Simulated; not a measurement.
CdIn3 and its elements, a formation energy from the elements

Program: the program's Python interface.

Script `formation.py`:
```python
'''Heat of formation of CdIn3 at zero temperature, after relaxing atoms and volume at fixed cell shape.'''

from collections import Counter
from dataclasses import dataclass
import warnings

import dft as az
import numpy as np


@dataclass(frozen=True)
class RunConfig:
    xc: str = 'pbesol'
    ecut: int = 460
    kspacing: float = 0.3
    smearing: str = 'cold'
    smearing_width: float = 0.1


settings = RunConfig()

PHASES = {
    'CdIn3': (
        [[0.0, 3.725542, 3.725542], [3.725542, 0.0, 3.725542], [3.725542, 3.725542, 0.0]],
        [
            ('Cd', [0.0, 0.0, 0.0]),
            ('In', [0.25, 0.25, 0.25]),
            ('In', [0.75, 0.75, 0.75]),
            ('In', [0.5, 0.5, 0.5]),
        ],
    ),
    'Cd': (
        [[2.97887, 0.0, 0.0], [-1.489435, 2.579777, 0.0], [0.0, 0.0, 5.61765]],
        [
            ('Cd', [1 / 3, 2 / 3, 0.25]),
            ('Cd', [2 / 3, 1 / 3, 0.75]),
        ],
    ),
    'In': (
        [[-1.62547, 1.62547, 2.4737], [1.62547, -1.62547, 2.4737], [1.62547, 1.62547, -2.4737]],
        [
            ('In', [0.0, 0.0, 0.0]),
        ],
    ),
}


def build(vectors, sites):
    crystal = az.Crystal(lattice=az.Lattice.of(vectors))
    for symbol, position in sites:
        crystal = crystal.atom(symbol, position)
    return crystal


def run_phase(name, crystal):
    calc = (
        crystal.calculation()
        .functional(settings.xc)
        .basis(settings.ecut)
        .kpoints(spacing=settings.kspacing)
        .occupations(settings.smearing, width=settings.smearing_width)
        .stress()
    )
    calc = calc.relax(force_tolerance=0.02, max_steps=60, fix_cell=['shape'])
    return calc.run(threads=1)


def counts(outcome):
    return Counter(site.symbol for site in outcome.lattice.sites)

def formation_energy(outcome, mu):
    n = counts(outcome)
    return (outcome.report['energy_sigma0_ev'] - sum(k * mu[element] for element, k in n.items())) / sum(n.values())


def volume_per_atom(outcome):
    return abs(np.linalg.det(outcome.lattice.cell_ang)) / len(outcome.lattice.sites)

warnings.simplefilter('ignore', az.DeckWarning)

phases = {name: build(*cell) for name, cell in PHASES.items()}

done = {name: run_phase(name, crystal) for name, crystal in phases.items()}

# energy of one atom in its reference phase
references = {'Cd': 'Cd', 'In': 'In'}
mu = {element: done[name].report['energy_sigma0_ev'] / len(done[name].lattice.sites) for element, name in references.items()}

target = done['CdIn3']
heat = formation_energy(target, mu)
n = counts(target)
print('cell content:', dict(n), ' volume', round(volume_per_atom(target), 3), 'A^3/atom')
print('formation energy', round(heat, 4), 'eV/atom,', round(heat * sum(n.values()), 4), 'eV per cell')
print('bound against the elements' if heat < 0 else 'unbound against the elements')
```

Output of `python formation.py`:
```text
cell content: {<Element.CD: 'Cd'>: 1, <Element.IN: 'In'>: 3}  volume 24.784 A^3/atom
formation energy 0.1005 eV/atom, 0.4019 eV per cell
unbound against the elements
```

What to keep in mind:
- For the metals among these phases the mesh is modest: differences between phases can be off by up to 40 meV an atom.
- Atoms and volume are relaxed with the cell's shape held, which in cells of lower than cubic symmetry can hide stresses and shift volumes.
- The cells come from databases of deposited and of computed structures, and not all need be stable phases.
- The compound is the structure given, not necessarily its lowest; energies are at zero temperature, with no correction for gases. A semilocal functional's error on such energies is often 0.05 to 0.1 eV an atom, and 0.1 to 0.3 eV against gases such as O2 or F2.
- Run time: 23 s on 1 thread of Arm Neoverse V1, with other jobs on the host, peak memory 0.46 GiB.

(Lines on the test bed's own set-up are left out of the output.)
